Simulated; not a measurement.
# InSb: the cost of one run

Computed with an electronic-structure code (DFT PBEsol, scalar-relativistic, plane waves, PAW, unless a step's input says otherwise).

14 further runs of the same task are left out: 14 set aside as unsound or not needed. Runs told in other sessions of the task aren't counted.

## 1. Starting point

Symmetry: Pmmm, No. 47, orthorhombic system. The conventional cell has a = 3.017 Å, b = 3.195 Å, c = 5.587 Å, α = 90.00°, β = 90.00°, γ = 90.00°. In (site symmetry mmm) has 4 In at 3.02 to 3.20 Å and 4 Sb at 3.22 Å in its first shell of neighbours. Around Sb (site symmetry mmm) lie 4 Sb at 3.02 to 3.20 Å and 4 In at 3.22 Å.

Coordinates:

```
CELL_PARAMETERS angstrom
3.01735 0.00000 0.00000
0.00000 5.58742 0.00000
0.00000 0.00000 3.19532
ATOMIC_POSITIONS crystal
In 0.00000 0.00000 0.87480
Sb 0.00000 0.50000 0.37520
```

It goes back to an entry of the Materials Project, which need not be the stable form.

It is the result of an earlier relaxation at this level (volume 26.94 Å³/atom; gap on the mesh: none (metal)).

## 2. The scan

Atoms count from 1 in the order of the input.

The energy is mapped over a free internal coordinate and the cell.

The axes are (1) shift of Sb2 along [0 0 1], its symmetry partners moved as symmetry demands (measured in the relaxed cell): 7 values from −0.15 Å; (2) volume per atom at fixed shape: 7 values from 24.78 to 29.09 Å³.

Nothing else is relaxed (all other coordinates fixed). Energies count from the relaxed crystal. Points are written as (first, second).

## 3. The run at (0.10 Å, 24.78 Å³)

Input file input.yaml:

```yaml
crystal:
  lattice:
    - [2.934624322, 0.0, 0.0]
    - [0.0, 5.4342305129, 0.0]
    - [0.0, 0.0, 3.1077117398]
  atoms:
    - { symbol: In, position: [0.0, 0.0, 0.8748044108] }
    - { symbol: Sb, position: [0.0, 0.5, 0.4064913624] }
basis:
  ecutwfc: 420
kpoints:
  mp_grid: { grid: [14, 8, 14] }
hamiltonian:
  xc: pbesol
  pseudopotentials: { kind: paw, paw: { folder: soft_1 } }
scf:
  occupations: { method: gaussian, width: 0.15 }
output:
  forces: true
  stress: true
  eigenvalues: true
```

The run is started by

```sh
$ dft run input.yaml --threads 2 --pin off --max-ram 4096MiB --backend cpu --events-out ev --progress --plain --runs-dir out
```

Q: Estimate wall time and peak memory on 2 threads of Arm Neoverse N1, shared host.

About 24 s, with a peak of 0.54 GiB.
